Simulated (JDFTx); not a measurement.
# LuN (Fm-3m) in JDFTx: convergence with k mesh

Aim: find how far k mesh must go before the results for LuN settle, at RPBE. This setting moves, with any that are tied to it; all else stays.

All numbers are computed with JDFTx 1.7.0 (patched build); they aren't measurements. Logs are shortened: lines on timing, memory, paths and dates and some standing lists are left out, and cuts for length are marked. The log counts tension as positive stress, the text compression.

## (1) The structure

Symmetry: Fm-3m, No. 225, cubic system. Conventional cell: a = 4.766 Å, b = 4.766 Å, c = 4.766 Å, α = 90.00°, β = 90.00°, γ = 90.00°. Lu (site symmetry m-3m) has 6 N at 2.38 Å as nearest neighbours. N (site symmetry m-3m) is surrounded by 6 Lu at 2.38 Å.

## (2) With k mesh 2 × 2 × 2

LuN.in

```
include LuN.lattice
coords-type Lattice
include LuN.ionpos

ion-species pseudo/Lu.upf
ion-species pseudo/N.upf
elec-cutoff 50 400
elec-ex-corr gga-x-rpbe gga-c-pbe
kpoint-folding 2 2 2
elec-smearing Fermi 0.0018374661
elec-n-bands 22
electronic-SCF nIterations 100 energyDiffThreshold 1e-09
electronic-minimize nIterations 30 energyDiffThreshold 1e-7
converge-empty-states yes
forces-output-coords Cartesian

dump-name run.$VAR
dump End Ecomponents EigStats BandEigs Kpoints Forces Stress
```

LuN.lattice

```
lattice \
    0.0000000000     4.5032173550     4.5032173550 \
    4.5032173550     0.0000000000     4.5032173550 \
    4.5032173550     4.5032173550     0.0000000000
```

LuN.ionpos

```
ion Lu     0.0000000000     0.0000000000     0.0000000000 1
ion N      0.5000000000     0.5000000000     0.5000000000 1
```

Potentials or basis: PseudoDojo-SR-PBE-0.5-standard with smoothed tails.

The run is started by

```console
> jdftx -c 1 -i LuN.in -o LuN.out
```

Standard output:

```text
*************** JDFTx 1.7.0 (patched build) ***************

Input parsed successfully to the following command list (including defaults):
[... the input with its defaults ...]

---------- Setting up symmetries ----------

Found 48 point-group symmetries of the bravais lattice
Found 48 space-group symmetries with basis
Applied RMS atom displacement 0 bohrs to make symmetries exact.

---------- Initializing the Grid ----------
R =
[            0      4.50322      4.50322  ]
[      4.50322            0      4.50322  ]
[      4.50322      4.50322            0  ]
unit cell volume = 182.641
G =
[  -0.697633   0.697633   0.697633  ]
[   0.697633  -0.697633   0.697633  ]
[   0.697633   0.697633  -0.697633  ]
Minimum fftbox size, Smin = [  60  60  60  ]
Chosen fftbox size, S = [  60  60  60  ]

---------- Initializing tighter grid for wavefunction operations ----------
R =
[            0      4.50322      4.50322  ]
[      4.50322            0      4.50322  ]
[      4.50322      4.50322            0  ]
unit cell volume = 182.641
G =
[  -0.697633   0.697633   0.697633  ]
[   0.697633  -0.697633   0.697633  ]
[   0.697633   0.697633  -0.697633  ]
Minimum fftbox size, Smin = [  44  44  44  ]
Chosen fftbox size, S = [  48  48  48  ]

---------- Exchange Correlation functional ----------
Initialized LibXC exchange functional 'Hammer, Hansen, and Norskov'
Initialized LibXC correlation functional 'Perdew, Burke & Ernzerhof'

---------- Setting up pseudopotentials ----------
Width of ionic core gaussian charges (only for fluid interactions / plotting) set to 0

Reading pseudopotential file 'pseudo/Lu.upf':
  'Lu' pseudopotential, 'PBE' functional
  Generated using ONCVPSP code by D. R. Hamann
  25 valence electrons, 5 orbitals, 8 projectors, 1001 radial grid points, with lMax = 3
    5S    l: 0   occupation:  2.0   eigenvalue: -2.243885
    5P    l: 1   occupation:  6.0   eigenvalue: -1.163543
[... 61 lines left out ...]
SCF: Cycle:  5   F: -244.064895807440536   dF: +1.121e-03   |Residual|: 3.246e-02   |deigs|: 1.906e-03
	FillingsUpdate:  mu: +0.654740649  nElectrons: 30.000000
SCF: Cycle:  6   F: -244.067074188585337   dF: -2.178e-03   |Residual|: 7.021e-03   |deigs|: 1.402e-03
	FillingsUpdate:  mu: +0.655053687  nElectrons: 30.000000
SCF: Cycle:  7   F: -244.067180655950267   dF: -1.065e-04   |Residual|: 1.504e-03   |deigs|: 4.064e-04
	FillingsUpdate:  mu: +0.655040483  nElectrons: 30.000000
SCF: Cycle:  8   F: -244.067182285507556   dF: -1.630e-06   |Residual|: 1.247e-03   |deigs|: 1.527e-05
	FillingsUpdate:  mu: +0.654982996  nElectrons: 30.000000
SCF: Cycle:  9   F: -244.067185530274486   dF: -3.245e-06   |Residual|: 4.061e-04   |deigs|: 8.281e-05
	FillingsUpdate:  mu: +0.654989682  nElectrons: 30.000000
SCF: Cycle: 10   F: -244.067185731559078   dF: -2.013e-07   |Residual|: 2.534e-04   |deigs|: 1.285e-05
	FillingsUpdate:  mu: +0.654999045  nElectrons: 30.000000
SCF: Cycle: 11   F: -244.067185871482508   dF: -1.399e-07   |Residual|: 5.695e-05   |deigs|: 1.877e-05
	FillingsUpdate:  mu: +0.654997152  nElectrons: 30.000000
SCF: Cycle: 12   F: -244.067185879532616   dF: -8.050e-09   |Residual|: 1.952e-05   |deigs|: 3.818e-06
	FillingsUpdate:  mu: +0.654997243  nElectrons: 30.000000
SCF: Cycle: 13   F: -244.067185881009834   dF: -1.477e-09   |Residual|: 1.769e-05   |deigs|: 1.255e-06
	FillingsUpdate:  mu: +0.654996765  nElectrons: 30.000000
SCF: Cycle: 14   F: -244.067185881608509   dF: -5.987e-10   |Residual|: 1.223e-05   |deigs|: 3.138e-06
	FillingsUpdate:  mu: +0.654996817  nElectrons: 30.000000
SCF: Cycle: 15   F: -244.067185881695707   dF: -8.720e-11   |Residual|: 1.324e-05   |deigs|: 2.297e-07
SCF: Converged (|Delta E|<1.000000e-09 for 2 iters).

Setting wave functions to eigenvectors of Hamiltonian
Converging empty states (this may take a while): |deigs|: 2.324e-06

# Stress tensor in Cartesian coordinates [Eh/a0^3]:
[ -0.000145373            0            0  ]
[            0 -0.000145373            0  ]
[            0            0 -0.000145373  ]

# Ionic positions in lattice coordinates:
ion Lu   0.000000000000000   0.000000000000000   0.000000000000000 1
ion N   0.500000000000000   0.500000000000000   0.500000000000000 1

# Forces in Cartesian coordinates:
force Lu  -0.000000000000000   0.000000000000000  -0.000000000000000 1
force N  -0.000000000000000   0.000000000000000   0.000000000000000 1

# Energy components:
   Eewald =     -180.5705406254938339
       EH =       76.1832180341080090
     Eloc =     -218.1783552511054722
      Enl =      -54.9493403258338446
      Exc =      -40.3410544106679225
 Exc_core =       12.9515724526559257
       KE =      160.8392064305343183
-------------------------------------
     Etot =     -244.0652936958028363
       TS =        0.0018921858928773
-------------------------------------
        F =     -244.0671858816957069

IonicMinimize: Iter:   0  F: -244.067185881695707  |grad|_K:  1.439e-40
IonicMinimize: Converged (|grad|_K<1.000000e-04).

#--- Lowdin population analysis ---
# oxidation-state Lu +0.952
# oxidation-state N -0.862

Dumping 'run.eigStats' ...
	eMin: -1.359478 at state 0 ( [ +0.000000 +0.000000 +0.000000 ] spin 0 )
	HOMO: +0.654572 at state 2 ( [ +0.000000 +0.500000 +0.500000 ] spin 0 )
	mu  : +0.654994
	LUMO: +0.655416 at state 0 ( [ +0.000000 +0.000000 +0.000000 ] spin 0 )
	eMax: +1.149204 at state 1 ( [ +0.000000 +0.000000 +0.500000 ] spin 0 )
	HOMO-LUMO gap: +0.000845
	Optical gap  : +0.123007 at state 0 ( [ +0.000000 +0.000000 +0.000000 ] spin 0 )
Done!
```

It took 26 s on 1 thread of Arm Neoverse V1, shared host; peak memory 0.11 GiB.

What came out:

| Property | Result |
| --- | --- |
| Free energy | -6641.4065 eV |
| Pressure | 4.3 GPa |
| Band gap on the k mesh | none (metal or under the smearing width) |
| Loewdin charges | Lu +0.95; N -0.86 e |

## (3) With k mesh 3 × 3 × 3

LuN.in, as its differences from that of step 2:

```diff
@@ -8,3 +8,3 @@
 elec-ex-corr gga-x-rpbe gga-c-pbe
-kpoint-folding 2 2 2
+kpoint-folding 3 3 3
 elec-smearing Fermi 0.0018374661
```

LuN.lattice is that of step 2.

LuN.ionpos is that of step 2.

Potentials or basis: PseudoDojo-SR-PBE-0.5-standard with smoothed tails.

The run is started by

```console
> jdftx -c 1 -i LuN.in -o LuN.out
```

It took 28 s on 1 thread of Arm Neoverse V1, shared host; peak memory 0.11 GiB.

Results:

| Quantity | Value |
| --- | --- |
| Free energy | -6642.3827 eV |
| Pressure | 6.4 GPa |
| Band gap on the k mesh | 0.45 eV, indirect (least direct gap 1.20 eV) |
| Loewdin charges | Lu +0.77; N -0.73 e |

## (4) With k mesh 4 × 4 × 4

LuN.in, as its differences from that of step 3:

```diff
@@ -8,3 +8,3 @@
 elec-ex-corr gga-x-rpbe gga-c-pbe
-kpoint-folding 3 3 3
+kpoint-folding 4 4 4
 elec-smearing Fermi 0.0018374661
```

LuN.lattice is that of step 3.

LuN.ionpos is that of step 3.

The run is started by

```console
> jdftx -c 1 -i LuN.in -o LuN.out
```

Wall time 51 s (1 thread of Arm Neoverse V1, shared host); peak memory 0.11 GiB.

Results:

- Free energy: -6642.5647 eV
- Pressure: 3.6 GPa
- Band gap on the k mesh: none (metal or under the smearing width)
- Loewdin charges: Lu +0.74; N -0.70 e

## (5) With k mesh 5 × 5 × 5

LuN.in, as its differences from that of step 4:

```diff
@@ -8,3 +8,3 @@
 elec-ex-corr gga-x-rpbe gga-c-pbe
-kpoint-folding 4 4 4
+kpoint-folding 5 5 5
 elec-smearing Fermi 0.0018374661
```

LuN.lattice is that of step 4.

LuN.ionpos is that of step 4.

The run is started by

```console
> jdftx -c 1 -i LuN.in -o LuN.out
```

Run time: 63 s. Hardware: 1 thread of Arm Neoverse V1, shared host; peak memory 0.12 GiB.

Results:

- Free energy: -6642.6032 eV
- Pressure: 4.0 GPa
- Band gap on the k mesh: 0.21 eV, indirect (least direct gap 0.91 eV)
- Loewdin charges: Lu +0.74; N -0.70 e

## (6) With k mesh 6 × 6 × 6

LuN.in, as its differences from that of step 5:

```diff
@@ -8,3 +8,3 @@
 elec-ex-corr gga-x-rpbe gga-c-pbe
-kpoint-folding 5 5 5
+kpoint-folding 6 6 6
 elec-smearing Fermi 0.0018374661
```

LuN.lattice is that of step 5.

LuN.ionpos is that of step 5.

Potentials or basis: PseudoDojo-SR-PBE-0.5-standard with smoothed tails.

The run is started by

```console
> jdftx -c 1 -i LuN.in -o LuN.out
```

It took 94 s on 1 thread of Arm Neoverse V1, shared host; peak memory 0.12 GiB.

The run converged. Its results:

```yaml
Free_energy: -6642.6201 eV
Pressure: 3.5 GPa
Band_gap_on_the_k_mesh: 0.00 eV, indirect (least direct gap 0.67 eV)
Loewdin_charges: Lu +0.74; N -0.69 e
```

## (7) With k mesh 8 × 8 × 8

LuN.in, as its differences from that of step 6:

```diff
@@ -8,3 +8,3 @@
 elec-ex-corr gga-x-rpbe gga-c-pbe
-kpoint-folding 6 6 6
+kpoint-folding 8 8 8
 elec-smearing Fermi 0.0018374661
```

LuN.lattice is that of step 6.

LuN.ionpos is that of step 6.

The run is started by

```console
> jdftx -c 1 -i LuN.in -o LuN.out
```

It took 2.8 min on 1 thread of Arm Neoverse V1, shared host; peak memory 0.14 GiB.

It converged, with:

| Property | Result |
| --- | --- |
| Free energy | -6642.6276 eV |
| Pressure | 3.5 GPa |
| Band gap on the k mesh | 0.00 eV, indirect (least direct gap 0.67 eV) |
| Loewdin charges | Lu +0.74; N -0.69 e |

## (8) With k mesh 10 × 10 × 10

LuN.in, as its differences from that of step 7:

```diff
@@ -8,3 +8,3 @@
 elec-ex-corr gga-x-rpbe gga-c-pbe
-kpoint-folding 8 8 8
+kpoint-folding 10 10 10
 elec-smearing Fermi 0.0018374661
```

LuN.lattice is that of step 7.

LuN.ionpos is that of step 7.

The run is started by

```console
> jdftx -c 1 -i LuN.in -o LuN.out
```

It took 4.5 min on 1 thread of Arm Neoverse V1, shared host; peak memory 0.19 GiB.

The run converged. Its results:

```yaml
Free_energy: -6642.6292 eV
Pressure: 3.5 GPa
Band_gap_on_the_k_mesh: 0.00 eV, indirect (least direct gap 0.67 eV)
Loewdin_charges: Lu +0.73; N -0.69 e
```

## (9) With k mesh 12 × 12 × 12

LuN.in, as its differences from that of step 8:

```diff
@@ -8,3 +8,3 @@
 elec-ex-corr gga-x-rpbe gga-c-pbe
-kpoint-folding 10 10 10
+kpoint-folding 12 12 12
 elec-smearing Fermi 0.0018374661
```

LuN.lattice is that of step 8.

LuN.ionpos is that of step 8.

Potentials or basis: PseudoDojo-SR-PBE-0.5-standard with smoothed tails.

The run is started by

```console
> jdftx -c 1 -i LuN.in -o LuN.out
```

It took 6.7 min on 1 thread of Arm Neoverse V1, shared host; peak memory 0.26 GiB.

It converged, with:

- Free energy: -6642.6296 eV
- Pressure: 3.5 GPa
- Band gap on the k mesh: none (metal or under the smearing width)
- Loewdin charges: Lu +0.73; N -0.69 e

## (10) The series at a glance

```tsv
k mesh	energy less the tightest run, at zero smearing (meV/atom)	pressure (GPa)	SCF cycles	CPU time (s)	peak memory (GiB)
2 × 2 × 2	624.32	4.28	16	26	0.11
3 × 3 × 3	123.83	6.42	12	28	0.11
4 × 4 × 4	33.96	3.64	13	51	0.11
5 × 5 × 5	13.69	3.96	13	63	0.12
6 × 6 × 6	5.13	3.54	13	94	0.12
8 × 8 × 8	1.08	3.51	13	170	0.14
10 × 10 × 10	0.22	3.51	13	270	0.19
12 × 12 × 12	0.00	3.51	13	400	0.26
```

Against the tightest run, the energy stays within 1 meV/atom from 10 × 10 × 10 on; the pressure stays within 0.1 GPa from 6 × 6 × 6 on. Meshes of other sizes hit other points, so gaps and Fermi surfaces needn't settle smoothly. The tightest run that finished is the yardstick and may itself not be fully converged.

Caveats: the potentials were made for another functional, which shifts forces and pressure.
